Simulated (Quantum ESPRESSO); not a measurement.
# Ge (Imma) in Quantum ESPRESSO: further runs

Runs on Ge. Level: LDA. Tasks: single point, equation of state.

Everything below comes from runs of Quantum ESPRESSO 7.5. Logs are shortened: lines on timing, memory, paths and dates and some standing lists are left out, and cuts for length are marked.

## Step 1: The crystal as given

The structure is orthorhombic, space group Imma (No. 74). Conventional cell: a = 4.992 Å, b = 5.302 Å, c = 2.874 Å, α = 90.00°, β = 90.00°, γ = 90.00°. Ge (site symmetry mm2) has 6 Ge at 2.68 to 2.87 Å as nearest neighbours.

This isn't the form of Ge at room conditions, which is diamond.

## Step 2: Single point, LDA, 17.87 Å³/atom

The input, pw.in:

```
&CONTROL
  calculation = 'scf'
  prefix = 'pwscf'
  outdir = './tmp'
  pseudo_dir = './pseudo'
  tstress = .true.
  disk_io = 'nowf'
/
&SYSTEM
  ibrav = 0
  nat = 2
  ntyp = 1
  ecutwfc = 45
  ecutrho = 360
  nbnd = 21
  occupations = 'smearing'
  smearing = 'fd'
  degauss = 0.00367493
/
&ELECTRONS
  conv_thr = 4d-10
  electron_maxstep = 120
  mixing_beta = 0.5
/
ATOMIC_SPECIES
Ge    72.6300 ge_lda_v1.4.uspp.F.UPF
CELL_PARAMETERS angstrom
  -2.4449470096    2.5967485709    1.4076133202
   2.4449470096   -2.5967485709    1.4076133202
   2.4449470096    2.5967485709   -1.4076133202
ATOMIC_POSITIONS crystal
Ge     0.3140570000    0.0640570000    0.2500000000
Ge     0.6859430000    0.9359430000    0.7500000000
K_POINTS automatic
11 11 11 0 0 0
```

Potentials or basis: GBRV 1.5 LDA.

On the command line:

```bash
OMP_NUM_THREADS=1 mpirun -n 2 pw.x -nk 2 -in pw.in > pw.out
```

pw.out:

```text
This program is part of the open-source Quantum ESPRESSO suite
     for quantum simulation of materials; please cite
         "P. Giannozzi et al., J. Phys.:Condens. Matter 21 395502 (2009);
         "P. Giannozzi et al., J. Phys.:Condens. Matter 29 465901 (2017);
         "P. Giannozzi et al., J. Chem. Phys. 152 154105 (2020);
     in publications or presentations arising from this work. More details at

     Message from routine setup:
     using ibrav=0 with symmetry is DISCOURAGED, use correct ibrav instead

     K-points division:     npool     =       2
     Subspace diagonalization in iterative solution of the eigenvalue problem:
     a serial algorithm will be used

     G-vector sticks info
     --------------------
     sticks:   dense  smooth     PW     G-vecs:    dense   smooth      PW
     Sum        1017     519    167                27759     9877    1897

     Using Slab Decomposition

     bravais-lattice index     =            0
     lattice parameter (alat)  =       7.2459  a.u.
     unit-cell volume          =     241.2344 (a.u.)^3
     number of atoms/cell      =            2
     number of atomic types    =            1
     number of electrons       =        28.00
     number of Kohn-Sham states=           21
     kinetic-energy cutoff     =      45.0000  Ry
     charge density cutoff     =     360.0000  Ry
     scf convergence threshold =      4.0E-10
     mixing beta               =       0.5000
     number of iterations used =            8  plain     mixing
     Exchange-correlation=  SLA  PZ   NOGX NOGC
                           (   1   1   0   0   0   0   0)

     celldm(1)=   7.245872  celldm(2)=   0.000000  celldm(3)=   0.000000
     celldm(4)=   0.000000  celldm(5)=   0.000000  celldm(6)=   0.000000

     crystal axes: (cart. coord. in units of alat)
               a(1) = (  -0.637643   0.677233   0.367106 )
               a(2) = (   0.637643  -0.677233   0.367106 )
               a(3) = (   0.637643   0.677233  -0.367106 )

     reciprocal axes: (cart. coord. in units 2 pi/alat)
               b(1) = ( -0.000000  0.738298  1.362004 )
               b(2) = (  0.784138 -0.000000  1.362004 )
               b(3) = (  0.784138  0.738298  0.000000 )

     PseudoPot. # 1 for Ge read from file:
     ge_lda_v1.4.uspp.F.UPF
     Pseudo is Ultrasoft + core correction, Zval = 14.0
     Generated by new atomic code, or converted to UPF format
     Using radial grid of  873 points,  6 beta functions with:
                l(1) =   0
                l(2) =   0
                l(3) =   1
                l(4) =   1
                l(5) =   2
                l(6) =   2
     Q(r) pseudized with  8 coefficients,  rinner =    1.400   1.400   1.400
                                                       1.400   1.400

     atomic species   valence    mass     pseudopotential
     Ge               14.00    72.63000     Ge( 1.00)

      8 Sym. Ops., with inversion, found ( 4 have fractional translation)

   Cartesian axes

     site n.     atom                  positions (alat units)
         1        Ge     tau(   1) = (   0.0000000   0.3386165   0.0470314  )
         2        Ge     tau(   2) = (   0.6376431   0.3386165   0.3200746  )

     number of k points=   216  Fermi-Dirac smearing, width (Ry)=  0.0037

     Number of k-points >= 100: set verbosity='high' to print them.

     Dense  grid:    27759 G-vectors     FFT dimensions: (  48,  45,  48)

     Smooth grid:     9877 G-vectors     FFT dimensions: (  32,  32,  32)

     Initial potential from superposition of free atoms

     starting charge      27.9986, renormalised to      28.0000
     Starting wfcs are   18 randomized atomic wfcs +    3 random wfcs

     Self-consistent Calculation

     iteration #  1     ecut=    45.00 Ry     beta= 0.50
     Davidson diagonalization with overlap
     ethr =  1.00E-02,  avg # of iterations =  4.2

     Threshold (ethr) on eigenvalues was too large:
     Diagonalizing with lowered threshold

     Davidson diagonalization with overlap
     ethr =  2.94E-05,  avg # of iterations =  4.7

     total energy              =    -426.14336486 Ry
     estimated scf accuracy    <       0.00842082 Ry

     iteration #  2     ecut=    45.00 Ry     beta= 0.50
     Davidson diagonalization with overlap
     ethr =  3.01E-05,  avg # of iterations =  1.0

     total energy              =    -426.14373887 Ry
     estimated scf accuracy    <       0.00130172 Ry

     iteration #  3     ecut=    45.00 Ry     beta= 0.50
     Davidson diagonalization with overlap
     ethr =  4.65E-06,  avg # of iterations =  1.2

     total energy              =    -426.14375876 Ry
     estimated scf accuracy    <       0.00009754 Ry

     iteration #  4     ecut=    45.00 Ry     beta= 0.50
     Davidson diagonalization with overlap
     ethr =  3.48E-07,  avg # of iterations =  1.3

     total energy              =    -426.14376143 Ry
     estimated scf accuracy    <       0.00000065 Ry

     iteration #  5     ecut=    45.00 Ry     beta= 0.50
     Davidson diagonalization with overlap
     ethr =  2.33E-09,  avg # of iterations =  3.5

     total energy              =    -426.14376171 Ry
     estimated scf accuracy    <       0.00000008 Ry

     iteration #  6     ecut=    45.00 Ry     beta= 0.50
     Davidson diagonalization with overlap
     ethr =  2.82E-10,  avg # of iterations =  2.0

     total energy              =    -426.14376173 Ry
     estimated scf accuracy    <       0.00000001 Ry

     iteration #  7     ecut=    45.00 Ry     beta= 0.50
     Davidson diagonalization with overlap
     ethr =  4.28E-11,  avg # of iterations =  2.0

     End of self-consistent calculation

     Number of k-points >= 100: set verbosity='high' to print the bands.

     the Fermi energy is    11.3023 ev

!    total energy              =    -426.14376173 Ry
     estimated scf accuracy    <          1.9E-10 Ry
     smearing contrib. (-TS)   =      -0.00042864 Ry
     internal energy E=F+TS    =    -426.14333309 Ry

     The total energy is F=E-TS. E is the sum of the following terms:
     one-electron contribution =    -227.02913295 Ry
     hartree contribution      =     142.29779243 Ry
     xc contribution           =    -114.57123985 Ry
     ewald contribution        =    -226.84075273 Ry

     convergence has been achieved in   7 iterations

     Computing stress (Cartesian axis) and pressure

          total   stress  (Ry/bohr**3)                   (kbar)     P=        1.39
   0.00009903  -0.00000000  -0.00000000           14.57       -0.00       -0.00
  -0.00000000  -0.00006016  -0.00000000           -0.00       -8.85       -0.00
  -0.00000000  -0.00000000  -0.00001044           -0.00       -0.00       -1.54

=------------------------------------------------------------------------------=
   JOB DONE.
=------------------------------------------------------------------------------=
```

Wall time 24 s (2 MPI ranks of Arm Neoverse V2, shared host); peak memory 0.28 GiB.

Results:

| Property | Result |
| --- | --- |
| Free energy | -5797.9812 eV |
| Pressure | 0.1 GPa |
| Band gap on the k mesh | none (metal or under the smearing width) |

## Step 3: Single point, LDA, 18.25 Å³/atom

Changes to pw.in since step 2:

```diff
@@ -27,5 +27,5 @@
 CELL_PARAMETERS angstrom
-  -2.4449470096    2.5967485709    1.4076133202
-   2.4449470096   -2.5967485709    1.4076133202
-   2.4449470096    2.5967485709   -1.4076133202
+  -2.4621655136    2.6150361352    1.4175264166
+   2.4621655136   -2.6150361352    1.4175264166
+   2.4621655136    2.6150361352   -1.4175264166
 ATOMIC_POSITIONS crystal
```

Potentials or basis: GBRV 1.5 LDA.

On the command line:

```bash
OMP_NUM_THREADS=1 mpirun -n 2 pw.x -nk 2 -in pw.in > pw.out
```

It took 25 s on 2 MPI ranks of Arm Neoverse V2, shared host; peak memory 0.28 GiB.

Results (log left out):

```
Free energy            : -5797.9787 eV
Pressure               : -1.6 GPa
Band gap on the k mesh : none (metal or under the smearing width)
```

## Step 4: Single point, LDA, 18.63 Å³/atom

Changes to pw.in since step 3:

```diff
@@ -27,5 +27,5 @@
 CELL_PARAMETERS angstrom
-  -2.4621655136    2.6150361352    1.4175264166
-   2.4621655136   -2.6150361352    1.4175264166
-   2.4621655136    2.6150361352   -1.4175264166
+  -2.4791465020    2.6330714371    1.4273027698
+   2.4791465020   -2.6330714371    1.4273027698
+   2.4791465020    2.6330714371   -1.4273027698
 ATOMIC_POSITIONS crystal
```

On the command line:

```bash
OMP_NUM_THREADS=1 mpirun -n 2 pw.x -nk 2 -in pw.in > pw.out
```

Wall time 26 s (2 MPI ranks of Arm Neoverse V2, shared host); peak memory 0.28 GiB.

Results (log left out):

```yaml
Free_energy: -5797.9685 eV
Pressure: -3.1 GPa
Band_gap_on_the_k_mesh: none (metal or under the smearing width)
```

## Step 5: Single point, LDA, 19.01 Å³/atom

Changes to pw.in since step 4:

```diff
@@ -27,5 +27,5 @@
 CELL_PARAMETERS angstrom
-  -2.4791465020    2.6330714371    1.4273027698
-   2.4791465020   -2.6330714371    1.4273027698
-   2.4791465020    2.6330714371   -1.4273027698
+  -2.4958980000    2.6508630000    1.4369470000
+   2.4958980000   -2.6508630000    1.4369470000
+   2.4958980000    2.6508630000   -1.4369470000
 ATOMIC_POSITIONS crystal
```

On the command line:

```bash
OMP_NUM_THREADS=1 mpirun -n 2 pw.x -nk 2 -in pw.in > pw.out
```

It took 26 s on 2 MPI ranks of Arm Neoverse V2, shared host; peak memory 0.28 GiB.

It converged, with:

| Property | Result |
| --- | --- |
| Free energy | -5797.9515 eV |
| Pressure | -4.4 GPa |
| Band gap on the k mesh | none (metal or under the smearing width) |

## Step 6: Single point, LDA, 19.39 Å³/atom

Changes to pw.in since step 5:

```diff
@@ -27,5 +27,5 @@
 CELL_PARAMETERS angstrom
-  -2.4958980000    2.6508630000    1.4369470000
-   2.4958980000   -2.6508630000    1.4369470000
-   2.4958980000    2.6508630000   -1.4369470000
+  -2.5124276075    2.6684188957    1.4464634826
+   2.5124276075   -2.6684188957    1.4464634826
+   2.5124276075    2.6684188957   -1.4464634826
 ATOMIC_POSITIONS crystal
```

Potentials or basis: GBRV 1.5 LDA.

On the command line:

```bash
OMP_NUM_THREADS=1 mpirun -n 2 pw.x -nk 2 -in pw.in > pw.out
```

Wall time 26 s (2 MPI ranks of Arm Neoverse V2, shared host); peak memory 0.28 GiB.

The run converged. Its results:

| Quantity | Value |
| --- | --- |
| Free energy | -5797.9286 eV |
| Pressure | -5.6 GPa |
| Band gap on the k mesh | none (metal or under the smearing width) |

## Step 7: Single point, LDA, 19.78 Å³/atom

Changes to pw.in since step 6:

```diff
@@ -27,5 +27,5 @@
 CELL_PARAMETERS angstrom
-  -2.5124276075    2.6684188957    1.4464634826
-   2.5124276075   -2.6684188957    1.4464634826
-   2.5124276075    2.6684188957   -1.4464634826
+  -2.5287425297    2.6857467767    1.4558563658
+   2.5287425297   -2.6857467767    1.4558563658
+   2.5287425297    2.6857467767   -1.4558563658
 ATOMIC_POSITIONS crystal
```

On the command line:

```bash
OMP_NUM_THREADS=1 mpirun -n 2 pw.x -nk 2 -in pw.in > pw.out
```

Wall time 26 s (2 MPI ranks of Arm Neoverse V2, shared host); peak memory 0.3 GiB.

The run converged. Its results:

```
Free energy            : -5797.9005 eV
Pressure               : -6.6 GPa
Band gap on the k mesh : none (metal or under the smearing width)
```

## Step 8: Single point, LDA, 20.16 Å³/atom

Changes to pw.in since step 7:

```diff
@@ -27,5 +27,5 @@
 CELL_PARAMETERS angstrom
-  -2.5287425297    2.6857467767    1.4558563658
-   2.5287425297   -2.6857467767    1.4558563658
-   2.5287425297    2.6857467767   -1.4558563658
+  -2.5448496043    2.7028539053    1.4651295863
+   2.5448496043   -2.7028539053    1.4651295863
+   2.5448496043    2.7028539053   -1.4651295863
 ATOMIC_POSITIONS crystal
```

On the command line:

```bash
OMP_NUM_THREADS=1 mpirun -n 2 pw.x -nk 2 -in pw.in > pw.out
```

It took 44 s on 2 MPI ranks of Arm Neoverse V2, shared host; peak memory 0.3 GiB.

It converged, with:

| Quantity | Value |
| --- | --- |
| Free energy | -5797.8676 eV |
| Pressure | -7.6 GPa |
| Band gap on the k mesh | none (metal or under the smearing width) |

## Step 9: Equation of state, LDA

Potentials or basis: GBRV 1.5 LDA.

This step only gathers the single runs of the series.

Results:

```
Equilibrium volume                        : 17.94 Å³/atom (rough: see the caveat)
Bulk modulus at fixed shape and positions : 84 GPa (rough)
```

Energy against volume, from the lowest point:
| volume (Å³/atom) | energy (meV/atom) |
| --- | --- |
| 17.874 | 0.00 |
| 18.254 | 1.28 |
| 18.634 | 6.39 |
| 19.014 | 14.86 |
| 19.395 | 26.32 |
| 19.775 | 40.40 |
| 20.155 | 56.82 |

Caveat: the minimum lies near or beyond the end of the volumes run; the cell was scaled at fixed shape and fractional positions, which overstates the stiffness of a crystal with free parameters, most of all of layers and chains.
